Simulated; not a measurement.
RbLuSe2 (from a published structure) was relaxed with 3 functionals, cell and atoms free, the symmetry of the start kept (meshes: PBE 6×6×6, r2SCAN 6×6×6, PBEsol 6×6×6). No spin polarisation; the structure comes from an open crystallographic database, the properties from the calculation.

The PBE result:
```xyz
4
Lattice="2.0851 1.2038 7.9764 -2.0851 1.2038 7.9764 0.0000 -2.4077 7.9764" Properties=species:S:1:pos:R:3 pbc="T T T"
Rb    0.0000    0.0000    0.0000
Lu    0.0000    0.0000   11.9645
Se    0.0000    0.0000    5.5234
Se    0.0000    0.0000   18.4057
```

It is trigonal, R-3m (No. 166); a = 4.170 Å, c = 23.929 Å in the conventional setting, 30.03 Å³ an atom. Rb has 6 Se at 3.44 Å; Lu has 6 Se at 2.86 Å; Se has 3 Lu at 2.86 Å and 3 Rb at 3.44 Å.

Task: Order the functionals by the relaxed volume, smallest first.
A. r2SCAN
B. PBEsol
C. PBE

Result: B (28.46 Å³/atom), A (29.45 Å³/atom), C (30.03 Å³/atom).

Task: How does the cell change with r2SCAN?

Result: a = 4.141 Å, c = 23.792 Å; the volume differs by -1.9 % from PBE's. Rb is surrounded by 6 Se at 3.41 Å; Lu is surrounded by 6 Se at 2.84 Å; Se is surrounded by 3 Lu at 2.84 Å and 3 Rb at 3.41 Å.

Task: How does the cell change with PBEsol?

Result: a = 4.094 Å, c = 23.529 Å; the volume differs by -5.2 % from PBE's. Rb is surrounded by 6 Se at 3.37 Å; Lu is surrounded by 6 Se at 2.81 Å; Se is surrounded by 3 Lu at 2.81 Å and 3 Rb at 3.37 Å.

Task: Held at the r2SCAN cell, what mean stress does PBE find, and does its sign point to its own minimum?

Result: Yes. PBE +0.88 GPa, and its relaxed volume is +2.0 % from r2SCAN's. Compression counts positive, so a positive stress asks for a larger cell.

Wall times with 4 atoms in the input: PBE band structure, 9.8 s; PBE relaxation, 18 s; PBEsol relaxation, 21 s; r2SCAN relaxation, 32 s. They ran on 2 threads of Intel Xeon Platinum 8488C (Sapphire Rapids). Launch command: `dft run input.yaml --threads 2 --pin off --max-ram 2211MiB --backend cpu --events-out ev --progress --plain --runs-dir out`. The times give a sense of scale, and aren't a controlled comparison. The hosts were shared, and the program was a development build.
